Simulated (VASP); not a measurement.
# Ti2C in VASP: work function with PBE

Aim: the work function of Ti2C with PBE.

Program: VASP 6.6.1. These are calculated values, not measurements. Logs are shortened: lines on timing, memory, paths and dates and some standing lists are left out, and cuts for length are marked.

## 1. The cell of the first run

The cell holds a slab with vacuum, 9 atoms: a = 3.081 Å, b = 3.081 Å, c = 26.904 Å, α = 90.00°, β = 90.00°, γ = 120.00°.

## 2. Work function, PBE (the (0 0 1) slab of Ti2C, cut from the database cell, not relaxed)

Input file INCAR:

```
ALGO     = Normal         # electronic algorithm
DIPOL    = 0.5 0.5 0.500
EDIFF    = 1E-7           # SCF threshold, eV
ENCUT    = 520            # plane-wave cutoff, eV
GGA      = PE             # functional
IDIPOL   = 3            
ISIF     = 2              # what is computed and relaxed
ISMEAR   = 0              # smearing method
LASPH    = True           # aspherical terms in the spheres
LCHARG   = True           # write CHGCAR
LDIPOL   = True         
LELF     = True           # ELF
LREAL    = False          # projectors in reciprocal space
LVACPOTAV= True         
LVHAR    = True         
LWAVE    = False          # write WAVECAR
NELM     = 100            # most SCF steps
PREC     = Accurate       # precision mode
SIGMA    = 0.05           # smearing width, eV
```

Input file KPOINTS:

```
k-points
0
Gamma
  10 10 1
```

Input file POSCAR:

```
Ti2C
1.0
    3.0813963619      0.0000000000      0.0000000000
   -1.5406981811      2.6685675286      0.0000000000
    0.0000000000      0.0000000000     26.9043901702
Ti C
6 3
Direct
    0.3333333333      0.6666666667      0.2787649136
    0.6666666667      0.3333333333      0.3633923833
    0.0000000000      0.0000000000      0.4576862651
    0.3333333333      0.6666666667      0.5423137349
    0.6666666667      0.3333333333      0.6366076167
    0.0000000000      0.0000000000      0.7212350864
    0.0000000000      0.0000000000      0.3210786484
    0.6666666667      0.3333333333      0.5000000000
    0.3333333333      0.6666666667      0.6789213516
```

Potentials or basis: VASP PAW PBE potentials, release 64 (Ti_sv, C).

Launch:

```sh
$ cat potpaw_PBE.64/Ti_sv/POTCAR potpaw_PBE.64/C/POTCAR > POTCAR
$ mpirun -np 1 vasp_std > vasp.out
```

OUTCAR:

```text
EDIFF = 1E-7
   ENCUT = 520
   GGA = PE
   ISIF = 2
   ISMEAR = 0
   LASPH = True
   LREAL = False
   NELM = 100
   PREC = Accurate

 ion  position               nearest neighbor table
   1  0.333  0.667  0.279-   7 2.11   7 2.11   7 2.11   2 2.89   2 2.89   2 2.89
   2  0.667  0.333  0.363-   7 2.11   7 2.11   7 2.11   1 2.89   1 2.89   1 2.89
   3  0.000  0.000  0.458-   8 2.11   8 2.11   8 2.11   4 2.89   4 2.89   4 2.89
   4  0.333  0.667  0.542-   8 2.11   8 2.11   8 2.11   3 2.89   3 2.89   3 2.89
   5  0.667  0.333  0.637-   9 2.11   9 2.11   9 2.11   6 2.89   6 2.89   6 2.89
   6  0.000  0.000  0.721-   9 2.11   9 2.11   9 2.11   5 2.89   5 2.89   5 2.89
   7  0.000  0.000  0.321-   1 2.11   1 2.11   1 2.11   2 2.11   2 2.11   2 2.11
   8  0.667  0.333  0.500-   4 2.11   4 2.11   3 2.11   3 2.11   3 2.11   4 2.11
   9  0.333  0.667  0.679-   6 2.11   6 2.11   6 2.11   5 2.11   5 2.11   5 2.11

  LATTYP: Found a hexagonal cell.
 ALAT       =     3.0813963619
 C/A-ratio  =     8.7312331847

  Lattice vectors:

 A1 = (   3.0813963619,   0.0000000000,   0.0000000000)
 A2 = (  -1.5406981811,   2.6685675286,   0.0000000000)
 A3 = (   0.0000000000,   0.0000000000,  26.9043901702)

Analysis of symmetry for initial positions (statically):
=====================================================================
 Subroutine PRICEL returns:
 Original cell was already a primitive cell.

 Routine SETGRP: Setting up the symmetry group for a
 hexagonal supercell.

 Subroutine GETGRP returns: Found 12 space group operations
 (whereof  6 operations were pure point group operations)
 out of a pool of 24 trial point group operations.

The static configuration has the point symmetry C_3v.
 The point group associated with its full space group is D_3d.

Analysis of symmetry for dynamics (positions and initial velocities):
=====================================================================
 Subroutine PRICEL returns:
 Original cell was already a primitive cell.

 Routine SETGRP: Setting up the symmetry group for a
 hexagonal supercell.

 Subroutine GETGRP returns: Found 12 space group operations
 (whereof  6 operations were pure point group operations)
 out of a pool of 24 trial point group operations.

The dynamic configuration has the point symmetry C_3v.
 The point group associated with its full space group is D_3d.

 Subroutine INISYM returns: Found 12 space group operations
 (whereof  6 operations are pure point group operations),
 and found     1 'primitive' translations

----------------------------------------------------------------------------------------

                                     Primitive cell

  volume of cell :     221.2325

  direct lattice vectors                    reciprocal lattice vectors
     3.081396362  0.000000000  0.000000000     0.324528195  0.187366441  0.000000000
    -1.540698181  2.668567529  0.000000000     0.000000000  0.374732882  0.000000000
     0.000000000  0.000000000 26.904390170     0.000000000  0.000000000  0.037168655

  length of vectors
     3.081396362  3.081396362 26.904390170     0.374732882  0.374732882  0.037168655

  position of ions in fractional coordinates (direct lattice)
     0.333333333  0.666666667  0.278764914
     0.666666667  0.333333333  0.363392383
     0.000000000  0.000000000  0.457686265
     0.333333333  0.666666667  0.542313735
     0.666666667  0.333333333  0.636607617
     0.000000000  0.000000000  0.721235086
     0.000000000  0.000000000  0.321078648
     0.666666667  0.333333333  0.500000000
     0.333333333  0.666666667  0.678921352

  ion indices of the primitive-cell ions
   primitive index   ion index
                 1           1
                 2           2
                 3           3
                 4           4
                 5           5
                 6           6
                 7           7
                 8           8
                 9           9

----------------------------------------------------------------------------------------

 KPOINTS: k-points

Automatic generation of k-mesh.
 Grid dimensions read from file:
 generate k-points for:   10   10    1

 Generating k-lattice:

  Cartesian coordinates                     Fractional coordinates (reciprocal lattice)
     0.032452820  0.018736644  0.000000000     0.100000000  0.000000000  0.000000000
     0.000000000  0.037473288  0.000000000     0.000000000  0.100000000  0.000000000
     0.000000000  0.000000000  0.037168655     0.000000000  0.000000000  1.000000000

  Length of vectors
     0.037473288  0.037473288  0.037168655

  Shift w.r.t. Gamma in fractional coordinates (k-lattice)
     0.000000000  0.000000000  0.000000000

 Subroutine IBZKPT returns following result:
 ===========================================

 Found     14 irreducible k-points:

 Following reciprocal coordinates:
            Coordinates               Weight
  0.000000  0.000000  0.000000      1.000000
  0.100000  0.000000  0.000000      6.000000
  0.200000  0.000000  0.000000      6.000000
  0.300000  0.000000  0.000000      6.000000
  0.400000 -0.000000  0.000000      6.000000
  0.500000  0.000000  0.000000      3.000000
  0.100000  0.100000  0.000000      6.000000
  0.200000  0.100000  0.000000     12.000000
  0.300000  0.100000  0.000000     12.000000
  0.400000  0.100000  0.000000     12.000000
  0.200000  0.200000  0.000000      6.000000
  0.300000  0.200000  0.000000     12.000000
  0.400000  0.200000  0.000000      6.000000
  0.300000  0.300000  0.000000      6.000000
   k-points           NKPTS =     14   k-points in BZ     NKDIM =     14   number of bands    NBANDS=     50
   number of dos      NEDOS =    301   number of ions     NIONS =      9
   total plane-waves  NPLWV = 115200
   dimension x,y,z NGX =    24 NGY =   24 NGZ =  200
   dimension x,y,z NGXF=    48 NGYF=   48 NGZF=  400
   ions per type =               6   3
   NGX,Y,Z   is equivalent  to a cutoff of  12.95, 12.95, 12.36 a.u.
   NGXF,Y,Z  is equivalent  to a cutoff of  25.90, 25.90, 24.72 a.u.
 SYSTEM =  unknown system
   PREC   = accura    normal or accurate (medium, high low for compatibility)
   ISTART =      0    job   : 0-new  1-cont  2-samecut
   ICHARG =      2    charge: 1-file 2-atom 10-const
   ISPIN  =      1    spin polarized calculation?
   LNONCOLLINEAR =      F non collinear calculations
   LSORBIT =      F    spin-orbit coupling
   LASPH  =      T    aspherical Exc in radial PAW
   ENCUT  =  520.0 eV  38.22 Ry    6.18 a.u.   5.73  5.73 50.02*2*pi/ulx,y,z
   NELM   =    100;   NELMIN=  2; NELMDL= -5     # of ELM steps
   EDIFF  = 0.1E-06   stopping-criterion for ELM
   LREAL  =      F    real-space projection
   EDIFFG = 0.1E-05   stopping-criterion for IOM
   NSW    =      0    number of steps for IOM
   IBRION =     -1    ionic relax: 0-MD 1-quasi-New 2-CG
   NFREE  =      0    steps in history (QN), initial steepest desc. (CG)
   ISIF   =      2    stress and relaxation
   ISYM   =      2    0-nonsym 1-usesym 2-fastsym
   POTIM  = 0.5000    time-step for ionic-motion
   TEBEG  =    0.0;   TEEND  =   0.0 temperature during run
   PSTRESS=    0.0 pullay stress
   NELECT =      84.0000    total number of electrons
   NUPDOWN=      -1.0000    fix difference up-down
   EMIN   =  10.00;   EMAX   =-10.00  energy-range for DOS
   EFERMI =   0.00;   METHOD = LEGACY
   ISMEAR =     0;   SIGMA  =   0.05  broadening in eV -4-tet -1-fermi 0-gaus
   EFERMI_NEDOS =   21; number of points for ismear=-14 and -15
   IALGO  =     38    algorithm
   IMIX   =      4    mixing-type and parameters
     AMIX     =   0.40;   BMIX     =  1.00
     AMIX_MAG =   1.60;   BMIX_MAG =  1.00
  volume/ion in A,a.u.               =      24.58       165.88
  Fermi-wavevector in a.u.,A,eV,Ry     =   1.185455  2.240185 19.120305  1.405303
  Thomas-Fermi vector in A             =   2.321648
   LORBIT       =      0    0 simple, 1 ext, 2 COOP (PROOUT), +10 PAW based schemes
   GGA     = PE    functional components
   LHFCALC =     F    Hartree Fock is set to
   AEXX    =    0.0000 exact exchange contribution
   IVDW    =     0    specifies the selected vdW correction
   LEPSILON=     F    determine dielectric tensor
   LRPA    =     F    only Hartree local field effects (RPA)
 non-spin polarized calculation
 Gauss-broadening in eV      SIGMA  =   0.05
  energy-cutoff  :      520.00
  volume of cell :      221.23
 maximum number of plane-waves:      5988
 NGX is ok and might be reduce to    24
   NGX = 11   NGY = 11   NGZ =101

 dipolmoment           0.000000      0.000000      0.000000 electrons x Angstroem

 number of electron      83.9999976 magnetization

 dipolmoment           0.000000      0.000000     -0.000000 electrons x Angstroem

 Free energy of the ion-electron system (eV)
  ---------------------------------------------------
  ext. energy  EPLUGINS =         0.00000000
  ---------------------------------------------------
  free energy    TOTEN  =       -78.63948095 eV

  energy without entropy =      -78.62872259  energy(sigma->0) =      -78.63410177

 E-fermi :   2.5443     XC(G=0):  -7.0925

 val. band max:        2.5269257944   @ k =   0.3000   0.1000   0.0000
 cond. band min:       2.5776303531   @ k =   0.1000   0.1000   0.0000
 fundamental gap:      0.0507045587
 Fermi energy:         2.5443217376

 k-point     1 :       0.0000    0.0000    0.0000
  band No.  band energies     occupation
      1     -54.3240      2.00000
      2     -54.3240      2.00000
      3     -54.2013      2.00000
      4     -54.1443      2.00000
      5     -54.1315      2.00000
      6     -54.1159      2.00000
[... 42 lines left out ...]
     49       3.4218      0.00000
     50       4.2184      0.00000
[... 687 lines left out ...]
     49       4.5943      0.00000
     50       4.6347      0.00000

------------------------ aborting loop because EDIFF is reached ----------------------------------------

  FORCE on cell =-STRESS in cart. coord.  units (eV):
  Direction    XX          YY          ZZ          XY          YZ          ZX
  --------------------------------------------------------------------------------------
  -------------------------------------------------------------------------------------
  Total       -0.9853724     -0.9853724     -0.1262480      0.0000000      0.0000000     -0.0000000
  in kB       -7.1361188     -7.1361188     -0.9142945      0.0000000      0.0000000     -0.0000000
  external PRESSURE =      -5.0621774 kB  Pullay stress =       0.0000000 kB

 VOLUME and BASIS-vectors are now :
 -----------------------------------------------------------------------------
  energy-cutoff  :      520.00
  volume of cell :      221.23
      direct lattice vectors                 reciprocal lattice vectors
     3.081396362  0.000000000  0.000000000     0.324528195  0.187366441  0.000000000
    -1.540698181  2.668567529  0.000000000     0.000000000  0.374732882  0.000000000
     0.000000000  0.000000000 26.904390170     0.000000000  0.000000000  0.037168655

 POSITION                                       TOTAL-FORCE (eV/Angst)
 -----------------------------------------------------------------------------------
     -0.00000      1.77905      7.50000        -0.000000      0.000000      0.300438
      1.54070      0.88952      9.77685         0.000000     -0.000000      0.153888
      0.00000      0.00000     12.31377         0.000000     -0.000000     -0.067505
     -0.00000      1.77905     14.59062        -0.000000     -0.000000      0.067505
      1.54070      0.88952     17.12754        -0.000000      0.000000     -0.153888
      0.00000      0.00000     19.40439        -0.000000      0.000000     -0.300438
      0.00000      0.00000      8.63843        -0.000000      0.000000     -0.464546
      1.54070      0.88952     13.45220         0.000000      0.000000     -0.000000
     -0.00000      1.77905     18.26596        -0.000000      0.000000      0.464546
 -----------------------------------------------------------------------------------
    total drift:                               -0.000000      0.000000     -0.000000

  FREE ENERGIE OF THE ION-ELECTRON SYSTEM (eV)
  ---------------------------------------------------
  free  energy   TOTEN  =       -78.6394809525 eV

  energy  without entropy=      -78.6287225866  energy(sigma->0) =      -78.63410177

 vacuum level on the upper side and lower side of the slab         7.077         7.077
```

Run time: 3.9 min. Hardware: 1 thread of AMD EPYC 9R45 (Zen 5), shared host; peak memory 0.35 GiB.

What came out:

```yaml
Free_energy: -78.6395 eV
Largest_force: 0.465 eV/Å
Band_gap_on_the_k_mesh: none (metal or under the smearing width)
Work_function_of_the_upper_face: 4.53 eV
Work_function_of_the_lower_face: 4.53 eV
```

Forces in eV/Å, atoms in the order of the input:
```
Ti   0.000  0.000  0.300
Ti   0.000  0.000  0.154
Ti   0.000  0.000 -0.068
Ti   0.000  0.000  0.068
Ti   0.000  0.000 -0.154
Ti   0.000  0.000 -0.300
C    0.000  0.000 -0.465
C    0.000  0.000  0.000
C    0.000  0.000  0.465
```
